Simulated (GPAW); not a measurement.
SiC (Moissanite 3C):

```
Si C
1.0
     0.00000    2.17900    2.17900
     2.17900    0.00000    2.17900
     2.17900    2.17900    0.00000
Si C
1 1
Direct
  0.00000 0.00000 0.00000
  0.75000 0.75000 0.75000
```

Base run:

```yaml
Program: GPAW 26.7.0
Functional: PBE
Potentials_or_basis: SG15 ONCV 1.2
Cutoff: 1100 eV
Basis: pw
k_mesh: 10 × 10 × 10
Occupations: fermi-dirac, width 0.05 eV
Spin: no spin polarisation
```

Its results: band gap on the k mesh 1.38 eV, indirect (least direct gap 4.53 eV); pressure 3.5 GPa.

Task: The run is repeated on the same cell with these changes: functional from PBE to MS2; potentials or basis from SG15 ONCV 1.2 to GPAW PAW data sets (gpaw-data 1.2.1); cutoff from 1100 eV to 800 eV. What comes out?

Result: Band gap on the k mesh 1.67 eV, indirect (least direct gap 4.88 eV); pressure 0.8 GPa.

Caveats: the PAW data sets were made with another functional, which shifts forces and pressure a little (some runs).

Wall time of the runs with 2 atoms in the input: PBE band structure, 29 s on one thread of Arm Neoverse V2; MS2 band structure, 2.1 min on one thread of Arm Neoverse N1. Each time covers all that its run computed. The hosts were shared, so the times are rough.
